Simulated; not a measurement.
# CdTe (F-43m): further runs

One crystal, CdTe, is run at these levels: PBE, revPBE, BLYP; tasks: single point, relaxation of cell and atoms.

All numbers are computed with an electronic-structure code; they aren't measurements. Logs are shortened: lines on timing, memory, paths and dates and some standing lists are left out, and cuts for length are marked.

**What was measured.**

From a printed reference work, data compilation, for a bulk crystal of CdTe at 0 K: band gap 1.607 eV.

The runs below are set against these values where they give the same quantity.

### 1 The crystal as given

The structure is cubic, space group F-43m (No. 216). Conventional cell: a = 6.410 Å, b = 6.410 Å, c = 6.410 Å, α = 90.00°, β = 90.00°, γ = 90.00°. Around Te (site symmetry -43m) lie 4 Cd at 2.78 Å. Around Cd (site symmetry -43m) lie 4 Te at 2.78 Å.

### 2 Single point, PBE

Contents of input.yaml:

```yaml
crystal:
  lattice:
    - [0.0, 3.205, 3.205]
    - [3.205, 0.0, 3.205]
    - [3.205, 3.205, 0.0]
  atoms:
    - { symbol: Te, position: [0.75, 0.75, 0.75] }
    - { symbol: Cd, position: [0.0, 0.0, 0.0] }
hamiltonian:
  xc: pbe
  pseudopotentials: { kind: paw }
kpoints:
  mp_grid: { grid: [7, 7, 7] }
scf:
  occupations: { method: gaussian, width: 0.024 }
output:
  forces: true
  stress: true
  eigenvalues: true
```

Potentials or basis: built-in PAW.

Run with:

```bash
dft run input.yaml --threads 2 --pin off --max-ram 5632MiB --backend cpu --events-out ev --progress --plain --runs-dir out
```

Log:

```text
Warning: RAYON_NUM_THREADS=2 ignored (pool sized by the plan → 2); use --threads N
Engine: dft, x86_64-unknown-linux-gnu
Pseudopotentials: kind: paw
Pseudopotential: Te, paw, valence charge 16, recommended cutoff 420 eV (normal), Te.paw
Pseudopotential: Cd, paw, valence charge 20, recommended cutoff 420 eV (normal), Cd.paw
Functional definition: PBE
  parameter kappa = 0.804
  parameter beta = 0.06672455060314922
  exchange = pbe_x(kappa = kappa, mu = beta*pi^2/3)
  correlation = pbe_c(beta = beta)
Crystal: 2 atoms, lattice volume = 65.844 Å³
Basis set: ecut = 420 eV, 1243 PW (Γ), exchange–correlation on 64×64×64 points (8 copies of the dense FFT grid, shifted against one another)
Bands: 22, of which v1, the nominal top of the filled ones, is band 18 counted from 1 (17 counted from 0)
Symmetry: 24 space group operations
Space group: F-43m (ITA 216), of the structure as read, at distance tolerance 4.0e-5 Å
k-points: 20 of 343 (time reversal used)
Non-local potential: Te, projectors of the file, l = 0: 2, l = 1: 2, l = 2: 2, l = 3: 2
Non-local potential: Cd, projectors of the file, l = 0: 3, l = 1: 2, l = 2: 2, l = 3: 1
PAW form: soft (Blöchl's): semilocal exchange-correlation on the pseudo side does not see the compensation charge
PAW one-centre angular grid: Te, 590 points (default); XC on 64 Gauss nodes
PAW one-centre angular grid: Cd, 590 points (default); XC on 64 Gauss nodes
Initial density: superposition of atomic densities (neutral atoms: chi_scale 0, normalization atom), corrected by the library's trained network
Initial wavefunctions: pseudopotential atomic-orbital guess
Functional: x = pbe(κ = 0.804, μ = 0.2195149727645171), c = pbe(β = 0.06672455060314922)
SCF iter   1: F=—  HF=-15235.257777 eV  |F-HF|=—  |Δ(HF+E_count)|=         —  Δρ=1.37e-3  dr2=2.98e-3  ethr=1.77e-3  ⟨swp⟩=6.2  Hψ=2097  notcnv=0
preconditioner: auto → none  [insulator: Δε(μ)=0.855 eV  Ē_g=11.552 eV  σ=0.024 eV  W_gap=1.00  n_scr=14 (ndim 8)  ℏωp=19.4 eV  f_vac=0.179  D(μ)=0.00/eV (n_scr^D=0)  ε∞_Penn≈3.8]
SCF iter   2: F=—  HF=-15235.257163 eV  |F-HF|=—  |Δ(HF+E_count)|=   6.14e-4  Δρ=5.40e-4  dr2=1.98e-4  ethr=8.29e-6  ⟨swp⟩=2.1  Hψ=868  notcnv=0
SCF iter   3: F=—  HF=-15235.257212 eV  |F-HF|=—  |Δ(HF+E_count)|=   4.91e-5  Δρ=2.08e-4  dr2=2.98e-5  ethr=5.51e-7  ⟨swp⟩=2.9  Hψ=780  notcnv=0
SCF iter   4: F=—  HF=-15235.257223 eV  |F-HF|=—  |Δ(HF+E_count)|=   1.10e-5  Δρ=6.90e-5  dr2=2.93e-6  ethr=8.28e-8  ⟨swp⟩=2.0  Hψ=615  notcnv=0
SCF iter   5: F=—  HF=-15235.257232 eV  |F-HF|=—  |Δ(HF+E_count)|=   8.87e-6  Δρ=1.59e-5  dr2=1.14e-7  ethr=8.13e-9  ⟨swp⟩=2.0  Hψ=620  notcnv=0
SCF iter   6: F=-15235.257232 eV  HF=-15235.257232 eV  |F-HF|=2.10e-9  |Δ(HF+E_count)|=   4.88e-7  Δρ=1.86e-6  dr2=1.33e-9  ethr=2.78e-10  ⟨swp⟩=6.5  Hψ=1855  notcnv=0
SCF 1 converged in 6 iterations: F = -15235.257232 eV  dr2 = 1.33e-9
SCF converged after 6 iterations
Free energy (F): -15235.257232 eV
Harris-Foulkes:  -15235.257232 eV  (|F-HF|=2.10e-9)
Internal energy: -15235.257232 eV  (E = F + TS)
E sigma→0 (E₀):  -15235.257232 eV
Fermi energy:    8.376064 eV
--- Per-component energies (eV) ---
  E_band       = -775.989296
  E_kinetic    = 686.481085
  E_local      = -5346.869092  (includes V_loc(G=0)·N_el)
  E_nonlocal   = -276.798411
  E_hartree    = 2704.016459
  E_xc         = -301.589987
  E_vxc        = -326.551998  (∫ρ·V_xc dr)
  E_paw        = -8745.751780  (= ΣΔE_a)
  E_vpaw       = -920.285174  (= ΣTr[D̂ρ^β])
  E_aug_tail   = -0.000205  (compensation charges beyond the density's cutoff)
  E_ewald      = -3954.745301
  E_smearing   = -0.000000  (= −TS)
  E_closure    = 0.000000  (closes the sum)
  Σ components = -15235.257232   (vs F -15235.257232, Δ=0.00e0)
--- Forces (eV/Å), atoms counted from 1 ---
  atom   1  Te     0.00000000    -0.00000000     0.00000000
  atom   2  Cd    -0.00000000     0.00000000     0.00000000
  max |Σ_I F_I| component: 1.32e-16 eV/Å
--- Stress (GPa, compression-positive) ---
        4.243171       0.000000      -0.000000
        0.000000       4.243171       0.000000
       -0.000000       0.000000       4.243171
  P = ⅓ Tr σ = 4.2432 GPa (42.432 kbar)
--- Band table (eV; the first three rows and the last of 20) ---
  k-point 0: bands = ["-94.2604", "-55.3235", "-55.3235", "-55.3235", "-28.1557", "-28.1557", "-28.1557", "-28.1464", "-28.1464", "-3.4288", "-0.4575", "-0.4575", "-0.4575", "-0.1710", "-0.1710", "7.9393", "7.9393", "7.9393", "8.8121", "12.5347", "12.5347", "12.5347"]
  k-point 1: bands = ["-94.2604", "-55.3235", "-55.3235", "-55.3235", "-28.1557", "-28.1556", "-28.1556", "-28.1463", "-28.1463", "-3.3478", "-0.4419", "-0.4419", "-0.3952", "-0.1723", "-0.1723", "6.4680", "7.7526", "7.7526", "9.7778", "12.5833", "12.8122", "12.8122"]
  k-point 2: bands = ["-94.2604", "-55.3236", "-55.3235", "-55.3235", "-28.1558", "-28.1555", "-28.1555", "-28.1463", "-28.1463", "-3.1651", "-0.4104", "-0.4104", "-0.1785", "-0.1704", "-0.1704", "4.7229", "7.3950", "7.3950", "9.9649", "13.1542", "13.1542", "13.7571"]
  k-point 19: bands = ["-94.2604", "-55.3236", "-55.3235", "-55.3235", "-28.1558", "-28.1555", "-28.1550", "-28.1463", "-28.1460", "-2.8814", "-0.3316", "-0.3155", "-0.2057", "-0.1683", "0.4248", "3.6112", "5.2845", "6.0113", "11.6631", "12.7962", "13.9008", "14.6953"]
```

Wall time 2 s (2 threads of Intel Xeon at 2.70GHz, shared host); peak memory 0.37 GiB.

Results:

* Free energy: -15235.2572 eV
* Pressure: 4.2 GPa
* Band gap on the k mesh: 0.87 eV, direct

Caveat: odd divisions of the mesh miss points on the zone boundary, where band edges often lie, so the gap on the mesh can be too wide; spin-orbit coupling is left out, which moves the levels of the heavy elements.

### 3 Relaxation of cell and atoms, revPBE

input.yaml, as its differences from that of step 2:

```diff
@@ -9,3 +9,3 @@
 hamiltonian:
-  xc: pbe
+  xc: revpbe
   pseudopotentials: { kind: paw }
@@ -14,3 +14,3 @@
 scf:
-  occupations: { method: gaussian, width: 0.024 }
+  occupations: { method: fermi_dirac, width: 0.05 }
 output:
@@ -19 +19,5 @@
   eigenvalues: true
+relax:
+  f_tol: 0.01
+  max_steps: 40
+  cell: { stress_tol: 0.05 }
```

Potentials or basis: built-in PAW.

Run with:

```bash
dft run input.yaml --threads 2 --pin off --max-ram 5632MiB --backend cpu --events-out ev --progress --plain --runs-dir out
```

Log:

```text
Warning: RAYON_NUM_THREADS=2 ignored (pool sized by the plan → 2); use --threads N
Engine: dft, x86_64-unknown-linux-gnu
Pseudopotentials: kind: paw
Pseudopotential: Te, paw, valence charge 16, recommended cutoff 420 eV (normal), Te.paw
Pseudopotential: Cd, paw, valence charge 20, recommended cutoff 420 eV (normal), Cd.paw
Functional definition: revPBE
  parameter kappa = 1.245
  parameter beta = 0.06672455060314922
  exchange = pbe_x(kappa = kappa, mu = beta*pi^2/3)
  correlation = pbe_c(beta = beta)
Crystal: 2 atoms, lattice volume = 65.844 Å³
Basis set: ecut = 420 eV, 1243 PW (Γ), exchange–correlation on 64×64×64 points (8 copies of the dense FFT grid, shifted against one another)
Bands: 22, of which v1, the nominal top of the filled ones, is band 18 counted from 1 (17 counted from 0)
Symmetry: 24 space group operations
Space group: F-43m (ITA 216), of the structure as read, at distance tolerance 4.0e-5 Å
k-points: 20 of 343 (time reversal used)
Non-local potential: Te, projectors of the file, l = 0: 2, l = 1: 2, l = 2: 2, l = 3: 2
Non-local potential: Cd, projectors of the file, l = 0: 3, l = 1: 2, l = 2: 2, l = 3: 1
PAW form: soft (Blöchl's): semilocal exchange-correlation on the pseudo side does not see the compensation charge
PAW frozen core: Te, regenerated for the run's functional, and the local potential with it (the file was generated under x = pbe(κ = 0.804, μ = 0.2195149727645171), c = pbe(β = 0.06672455060314922))
PAW frozen core: Cd, regenerated for the run's functional, and the local potential with it (the file was generated under x = pbe(κ = 0.804, μ = 0.2195149727645171), c = pbe(β = 0.06672455060314922))
PAW one-centre angular grid: Te, 590 points (default); XC on 64 Gauss nodes
PAW one-centre angular grid: Cd, 590 points (default); XC on 64 Gauss nodes
Initial density: superposition of atomic densities (neutral atoms: chi_scale 0, normalization atom), corrected by the library's trained network
Initial wavefunctions: pseudopotential atomic-orbital guess
Functional: x = revpbe(κ = 1.245, μ = 0.2195149727645171), c = pbe(β = 0.06672455060314922)
SCF iter   1: F=—  HF=-15247.455725 eV  |F-HF|=—  |Δ(HF+E_count)|=         —  Δρ=2.08e-3  dr2=2.64e-3  ethr=1.77e-3  ⟨swp⟩=6.0  Hψ=2098  notcnv=0
[... 54 lines left out ...]
basis re-selected at this cell: Δ(F+E_penalty+E_count) = -1.595e-3 eV, ΔP = -0.013 GPa vs the last step (what re-selecting the basis moved, of the pressure what is left beyond the Pulay correction that the steps carried, after the strain that the cell walked since its last selection, with what the two solves' SCF thresholds leave and, on support functions, any second-order correction that the steps lacked; it is no measure of the basis error at this ecutwfc). This SCF's stress stands 1.13e-2 GPa from its target on what of the cell is left free (relax.cell.stress_tol is 5.00e-2 GPa) and its largest allowed force component is 4.54e-17 eV/Å (relax.f_tol is 1.00e-2 eV/Å): within both
SCF converged after 7 iterations
Free energy (F): -15247.592940 eV
Harris-Foulkes:  -15247.592940 eV  (|F-HF|=8.73e-11)
Internal energy: -15247.592918 eV  (E = F + TS)
E sigma→0 (E₀):  -15247.592929 eV
Entropy (-TS):   -0.000022 eV (-0.011 meV/atom)
Fermi energy:    6.598161 eV
--- Per-component energies (eV) ---
  E_band       = -824.675735
  E_kinetic    = 683.900242
  E_local      = -5627.101568  (includes V_loc(G=0)·N_el)
  E_nonlocal   = -278.121131
  E_hartree    = 2820.761085
  E_xc         = -300.553899
  E_vxc        = -324.420621  (∫ρ·V_xc dr)
  E_paw        = -8758.284537  (= ΣΔE_a)
  E_vpaw       = -920.454633  (= ΣTr[D̂ρ^β])
  E_aug_tail   = -0.000160  (compensation charges beyond the density's cutoff)
  E_ewald      = -3788.084649
  E_core_change = -0.108301  (= ΣΔE_core)
  E_smearing   = -0.000022  (= −TS)
  E_closure    = 0.000000  (closes the sum)
  Σ components = -15247.592940   (vs F -15247.592940, Δ=0.00e0)
--- Forces (eV/Å), atoms counted from 1 ---
  atom   1  Te     0.00000000    -0.00000000    -0.00000000
  atom   2  Cd    -0.00000000     0.00000000     0.00000000
  max |Σ_I F_I| component: 6.65e-17 eV/Å
--- Stress (GPa, compression-positive) ---
       -0.011296      -0.000000      -0.000000
       -0.000000      -0.011296       0.000000
       -0.000000       0.000000      -0.011296
  P = ⅓ Tr σ = -0.0113 GPa (-0.113 kbar)
--- Band table (eV; the first three rows and the last of 20) ---
  k-point 0: bands = ["-95.6711", "-56.7348", "-56.7348", "-56.7348", "-29.5528", "-29.5528", "-29.5528", "-29.5479", "-29.5479", "-4.3734", "-1.7433", "-1.7433", "-1.7433", "-1.5484", "-1.5484", "6.2621", "6.2621", "6.2621", "6.8625", "10.9761", "10.9761", "10.9761"]
  k-point 1: bands = ["-95.6711", "-56.7348", "-56.7348", "-56.7348", "-29.5528", "-29.5527", "-29.5527", "-29.5479", "-29.5479", "-4.3150", "-1.7328", "-1.7328", "-1.6888", "-1.5490", "-1.5490", "4.9407", "6.1217", "6.1217", "7.8405", "10.9699", "11.2073", "11.2073"]
  k-point 2: bands = ["-95.6711", "-56.7348", "-56.7348", "-56.7348", "-29.5528", "-29.5527", "-29.5527", "-29.5479", "-29.5479", "-4.1844", "-1.7115", "-1.7115", "-1.5475", "-1.5475", "-1.5182", "3.4857", "5.8452", "5.8452", "8.1692", "11.5227", "11.5227", "11.8916"]
  k-point 19: bands = ["-95.6711", "-56.7348", "-56.7348", "-56.7348", "-29.5528", "-29.5526", "-29.5524", "-29.5479", "-29.5478", "-3.9822", "-1.6571", "-1.6464", "-1.5697", "-1.5442", "-1.1140", "2.5587", "4.1847", "4.7708", "9.8546", "11.0563", "12.1294", "13.0791"]
--- Relaxed structure (4 steps of the walk, 4 accepted, 1 SCFs on fresh bases) ---
  F+E_penalty+E_count = -15247.59293974 eV   max|allowed force component| = 4.539e-17 eV/Å   (the final SCF, on the basis selected at the relaxed cell)
  cell:  # Å, volume = 74.9222 Å³
    - [1.757903351348978e-33, 3.3460072472214337, 3.3460072472214337]
    - [3.3460072472214337, 5.7195551069253e-33, 3.3460072472214337]
    - [3.3460072472214337, 3.3460072472214337, 5.617647666267387e-33]
  atoms:
    - { symbol: Te, position: [0.7500000000000001, 0.7500000000000001, 0.7500000000000001] }
    - { symbol: Cd, position: [9.088826960641792e-34, -8.187455691817812e-34, -1.1442407495904403e-33] }
```

It took 15 s on 2 threads of Intel Xeon at 2.70GHz, shared host; peak memory 0.41 GiB.

What came out:

| Quantity | Value |
| --- | --- |
| Free energy | -15247.5929 eV |
| Relaxed volume | 37.46 Å³/atom |
| Relaxed cell | a = 4.732 Å, b = 4.732 Å, c = 4.732 Å, α = 60.00°, β = 60.00°, γ = 60.00° |
| Space group after relaxing (to 0.05 Å) | F-43m (No. 216) |
| Energy gained by relaxing | 68.9 meV/atom |
| Ionic steps | 5 |
| Pressure after relaxing | 0.0 GPa |
| Band gap on the k mesh | 0.60 eV, direct |

The path:
| step | energy change (eV) | largest force (eV/Å) | volume (Å³) |
| --- | --- | --- | --- |
| 1 | 0.0000 | 0.0000 | 65.84 |
| 2 | -0.1351 | 0.0000 | 75.76 |
| 3 | -0.1361 | 0.0000 | 75.10 |
| 4 | -0.1361 | 0.0000 | 74.92 |
| 5 | -0.1377 | 0.0000 | 74.92 |

Final structure:
```
Te Cd
1.0
     0.00000    3.34601    3.34601
     3.34601    0.00000    3.34601
     3.34601    3.34601    0.00000
Te Cd
1 1
Direct
  0.75000 0.75000 0.75000
  0.00000 0.00000 0.00000
```

Levels at points of the mesh, in eV from the valence-band top:
```tsv
k point	band 16	band 17	band 18	band 19	band 20	band 21
(0.00, 0.00, 0.00)	0.00	0.00	0.00	0.60	4.71	4.71
```

Caveat: odd divisions of the mesh miss points on the zone boundary, where band edges often lie, so the gap on the mesh can be too wide; the plane-wave basis is chosen anew once the cell has moved, so the energies of steps on either side of that aren't comparable; spin-orbit coupling is left out, which moves the levels of the heavy elements; the volume moved by +14 % from the deposited cell, more than functionals usually miss; the PAW data sets come from PBE, with cores solved anew for the run's functional, which leaves a small shift of forces and pressure. Zero-point motion and thermal expansion aren't in these numbers.

### 4 Relaxation of cell and atoms, BLYP

input.yaml, as its differences from that of step 3:

```diff
@@ -9,3 +9,3 @@
 hamiltonian:
-  xc: revpbe
+  xc: blyp
   pseudopotentials: { kind: paw }
```

Run with:

```bash
dft run input.yaml --threads 2 --pin off --max-ram 5632MiB --backend cpu --events-out ev --progress --plain --runs-dir out
```

Wall time 14 s (2 threads of Intel Xeon at 2.70GHz, shared host); peak memory 0.41 GiB.

Results (log left out):

```yaml
Free_energy: -15268.3707 eV
Relaxed_volume: 38.67 Å³/atom
Relaxed_cell: a = 4.782 Å, b = 4.782 Å, c = 4.782 Å, α = 60.00°, β = 60.00°, γ = 60.00°
Space_group_after_relaxing_to_0.05_Å: F-43m (No. 216)
Energy_gained_by_relaxing: 106.1 meV/atom
Ionic_steps: 5
Pressure_after_relaxing: 0.0 GPa
Band_gap_on_the_k_mesh: 0.28 eV, direct
```

Step by step:
```
step  energy change (eV)  largest force (eV/Å)  volume (Å³)
   1              0.0000                0.0000        65.84
   2             -0.2085                0.0000        75.95
   3             -0.2106                0.0000        76.99
   4             -0.2107                0.0000        77.34
   5             -0.2122                0.0000        77.34
```

Final structure:
```cif
data_structure
_symmetry_space_group_name_H-M 'P 1'
_symmetry_Int_Tables_number 1
_cell_length_a 4.7824
_cell_length_b 4.7824
_cell_length_c 4.7824
_cell_angle_alpha 60.000
_cell_angle_beta 60.000
_cell_angle_gamma 60.000
_cell_volume 77.34
loop_
_atom_site_label
_atom_site_type_symbol
_atom_site_fract_x
_atom_site_fract_y
_atom_site_fract_z
_atom_site_occupancy
Te1 Te 0.75000 0.75000 0.75000 1
Cd1 Cd 0.00000 0.00000 0.00000 1
```

Levels at points of the mesh, in eV from the valence-band top:
| k point | band 14 | band 15 | band 16 | band 17 | band 18 | band 19 | band 20 | band 21 | band 22 |
| --- | --- | --- | --- | --- | --- | --- | --- | --- | --- |
| (0.00, 0.00, 0.00) | -7.80 | -7.80 | 0.00 | 0.00 | 0.00 | 0.28 | 4.69 | 4.69 | 4.69 |

Caveat: the volume moved by over 15 %; odd divisions of the mesh miss points on the zone boundary, where band edges often lie, so the gap on the mesh can be too wide; the plane-wave basis is chosen anew once the cell has moved, so the energies of steps on either side of that aren't comparable; spin-orbit coupling is left out, which moves the levels of the heavy elements; the volume moved by +17 % from the deposited cell, more than functionals usually miss; the PAW data sets come from PBE, with cores solved anew for the run's functional, which leaves a small shift of forces and pressure.

(Continued in part 2 of 2.)
